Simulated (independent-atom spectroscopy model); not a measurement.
**Data sheet for Ba₂FeReO₆ from an independent-atom model**

Density 7.493 g/cm³ (from a DFT-relaxed cell); formula mass 613 g/mol; mass fractions Ba 44.8 %, Fe 9.1 %, Re 30.4 %, O 15.7 %.

**Photoelectron survey.** Peak areas are calculated for a homogeneous solid (computed cross sections, dipole angular factors, TPP-2M paths, tabulated binding energies of the elements, no chemical shifts). The TPP-2M gap parameter is set to 0, which shortens the paths if the solid is an insulator. Listed are full shells bound by more than 14 eV, with kinetic energy above 150 eV and area above 1 % of the strongest (a doublet is listed only if both partners pass the cuts on binding and kinetic energy, and then whole if its stronger partner passes 1 %); Auger lines and the 2s levels of N, O and F are left out, and shallow levels are bands in real solids.

Conditions: photon energy 1253.6 eV, 54.7° between source and analyser.

Peaks as binding energy (eV) (assignment, relative intensity): 14.8 (Ba 5p3/2, 2.8), 17.0 (Ba 5p1/2, 1.4), 30.3 (Ba 5s, 1.4), 34.6 (Re 5p3/2, 2.8), 40.5 (Re 4f7/2, 25.9), 42.9 (Re 4f5/2, 20.3), 45.6 (Re 5p1/2, 1.2), 52.7 (Fe 3p, 6.3), 83.0 (Re 5s, 1.3), 89.9 (Ba 4d5/2, 25.1), 91.3 (Fe 3s, 2.5), 92.6 (Ba 4d3/2, 17.3), 178.6 (Ba 4p3/2, 16.6), 192.0 (Ba 4p1/2, 7.9), 253.5 (Ba 4s, 6.5), 260.5 (Re 4d5/2, 29.0), 273.9 (Re 4d3/2, 19.6), 446.8 (Re 4p3/2, 12.6), 518.7 (Re 4p1/2, 4.4), 532.0 (O 1s, 47.1), 625.4 (Re 4s, 3.6), 706.8 (Fe 2p3/2, 23.2), 719.9 (Fe 2p1/2, 11.7), 780.5 (Ba 3d5/2, 100.0), 795.7 (Ba 3d3/2, 67.2), 844.6 (Fe 2s, 7.0).

**X-ray fluorescence.** Calculated with the Sherman equation for a thick sample under monochromatic light: primary fluorescence only, ideal detector. Only a fixed set of main lines is modelled (Kα, Kβ; from Sc Lℓ, Lη, Lα, Lβ1-4,6,15, Lγ1-3; from Gd Mα and Mβ, which are rough), and Siegbahn partners within 80 eV are merged at their weighted mean. Lines under 1 keV or 0.3 % are left out.

Conditions: 30 keV photons, incidence 30°, take-off 60° from the surface.

```csv
energy (keV),assignment,relative intensity,depth (μm)
1.837,"Re Mα1,2",2.8,0.59
1.901,Re Mβ,0.92,0.56
3.954,Ba Lℓ,0.43,2.0
4.465,"Ba Lα1,2",15.0,2.7
4.827,Ba Lβ1,11.1,3.3
4.897,"Ba Lβ3,4",9.3,3.4
5.157,"Ba Lβ2,15",3.3,3.8
5.531,Ba Lγ1,1.5,2.8
5.804,"Ba Lγ2,3",1.6,2.6
6.400,"Fe Kα1,2",25.8,3.0
7.058,"Fe Kβ1,3",4.4,3.8
7.604,Re Lℓ,3.5,4.0
8.646,"Re Lα1,2",100.0,5.4
9.027,Re Lη,1.9,6.0
9.845,Re Lβ4,15.6,7.3
9.910,Re Lβ6,1.6,7.4
10.010,Re Lβ1,92.2,7.6
10.159,Re Lβ3,20.6,7.9
10.274,"Re Lβ2,15",26.5,8.1
11.685,Re Lγ1,19.0,8.3
12.050,"Re Lγ2,3",9.5,7.8
```

The depth is the 1/e sampling depth of each line in this geometry.

**Photon attenuation.** Calculated by the mixture rule from the Elam, Ravel and Sieber tables (narrow beam).

```
hν (keV)  μ/ρ (cm²/g)  half-value layer (mm)  photo (%)  coherent (%)  incoherent (%)
    1.76         2151               0.000430       99.7           0.3             0.0
       5        303.4                0.00305       98.4           1.6             0.0
   8.048        229.6                0.00403       98.5           1.5             0.0
      30        12.44                 0.0744       93.0           6.1             0.9
   59.54        5.236                  0.177       92.7           5.1             2.2
      80        4.310                  0.215       93.5           3.8             2.7
    90.7        3.122                  0.296       92.1           4.2             3.7
     100        2.436                  0.380       90.7           4.6             4.7
     146       0.9472                  0.977       82.6           6.1            11.3
     150       0.8876                   1.04       81.8           6.2            12.0
```
